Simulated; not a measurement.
Level of theory: DFT PBE, scalar-relativistic, plane waves, PAW. All cells share a 420 eV cutoff and Γ-centred k meshes spaced at most about 0.3 Å⁻¹ (2π included). No spin polarisation.

All energies are static (0 K, no zero-point motion).

Compare these two cells of KMgF₃, each relaxed at this level.

1.

```yaml
crystal:
  lattice:
    - [4.05388, 0.00000, 0.00000]
    - [0.00000, 4.05388, 0.00000]
    - [0.00000, 0.00000, 4.05388]
  atoms:
    - { symbol: K, position: [0.50000, 0.50000, 0.50000] }
    - { symbol: Mg, position: [0.00000, 0.00000, 0.00000] }
    - { symbol: F, position: [0.00000, 0.50000, 0.00000] }
    - { symbol: F, position: [0.00000, 0.00000, 0.50000] }
    - { symbol: F, position: [0.50000, 0.00000, 0.00000] }
```

2.

```yaml
crystal:
  lattice:
    - [3.10889, 0.00000, 0.00000]
    - [0.00000, 3.92382, 0.00000]
    - [-0.61557, 0.00000, 5.65400]
  atoms:
    - { symbol: K, position: [0.00000, 0.50000, 0.00000] }
    - { symbol: Mg, position: [0.00000, 0.00000, 0.50000] }
    - { symbol: F, position: [0.45495, 0.00000, 0.25847] }
    - { symbol: F, position: [0.54505, 0.00000, 0.74153] }
    - { symbol: F, position: [0.00000, 0.50000, 0.50000] }
```

Question: Which would you expect to be lower, and how large is the difference?

Answer: Cell 1 is lower, by 97 meV/atom. Cell 1 has the cubic perovskite type, space group Pm-3m (No. 221), 13.3 Å³/atom and a gap of 6.96 eV on its mesh; cell 2 has space group P2/m (No. 10), 13.8 Å³/atom and a gap of 6.37 eV. Counting F atoms around K and Mg (those within 1.25 times the shortest such distance or 1.15 times the sum of covalent radii, 1.27 where that leaves under three), cell 1 has K 12, Mg 6 and cell 2 has K 10, Mg 6. The denser one is the lower, and pressure would at first widen the difference. In cell 1, around K lie 12 F at 2.87 Å and 8 Mg at 3.51 Å; Mg is surrounded by 6 F at 2.03 Å and 8 K at 3.51 Å; F is surrounded by 2 Mg at 2.03 Å, 4 K at 2.87 Å and 8 F at 2.87 Å. In cell 2, around K lie 6 F at 2.75–2.84 Å, 4 F at 3.07 Å, 2 K at 3.11 Å and 4 Mg at 3.45 Å; Mg has 6 F at 1.96–2.08 Å, 2 Mg at 3.11 Å and 4 K at 3.45 Å; F on a site of symmetry m has 2 Mg at 2.06–2.08 Å, 8 F at 2.73–3.11 Å, 2 K at 2.75 Å and 2 K at 3.07 Å; 1 more site not described. Origin: cell 1, reached from a cell as deposited in COD, among other starts; cell 2, invented. Checks on cell 1: no imaginary mode on a 2×2×2 q mesh.

Kohn–Sham gaps at this level usually fall short of measured ones. Cells relaxed within their symmetry can be saddle points.
